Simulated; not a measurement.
## MgRh: frozen-core PAW against all-electron methods

```
CELL_PARAMETERS angstrom
3.09920 0.00000 0.00000
0.00000 3.09920 0.00000
0.00000 0.00000 3.09920
ATOMIC_POSITIONS crystal
Mg 0.00000 0.00000 0.00000
Rh 0.50000 0.50000 0.50000
```

Atom numbers follow the list: Mg1, Rh2.

The cell comes from COD entry 1539836, which wasn't checked; take it as a given geometry.

Spin polarisation is left out, and whether a magnetic state lies lower isn't shown here.

Levels of theory: DFT, LDA, PAW with the program's default frozen-core files, scalar-relativistic; DFT, LDA, all-electron LAPW, scalar-relativistic.

For PAW: a Γ-centred 13×13×13 k mesh, Fermi–Dirac smearing of 0.05 eV, cutoff 420 eV, no spin polarisation; the PAW files were made with PBE, and the program remakes their frozen cores for this functional. LAPW targets a basis error of 0.25 meV/atom. The runs share mesh, smearing and spin set-up. Plane-wave (PAW) pressures include the program's estimate of the Pulay term.

Stress and pressure are positive in compression.

Levels count from the Fermi level.

PAW results:

| quantity | PAW |
| --- | --- |
| pressure (GPa) | -6.29 |
| highest filled level at R (eV) | -3.077 |
| lowest empty level at R (eV) | 0.745 |
| highest filled level at Γ (eV) | -0.168 |
| lowest empty level at Γ (eV) | 8.250 |

(1) What does full-potential LAPW give for the same quantities?

Answers

(1) 
```csv
quantity,LAPW
pressure (GPa),-6.24
highest filled level at R (eV),-3.079
lowest empty level at R (eV),0.747
highest filled level at Γ (eV),-0.168
lowest empty level at Γ (eV),8.249
```

Of two timed runs behind this (inputs of 2 atoms), the shorter took 12 s of wall time and the longer 30 s, on one thread of Arm Neoverse V1. Launch command: `dft run input.yaml --threads 1 --pin off --max-ram 3072MiB --backend cpu --events-out ev --progress --plain --runs-dir out`. The hosts were shared with other jobs. The program was a development build.
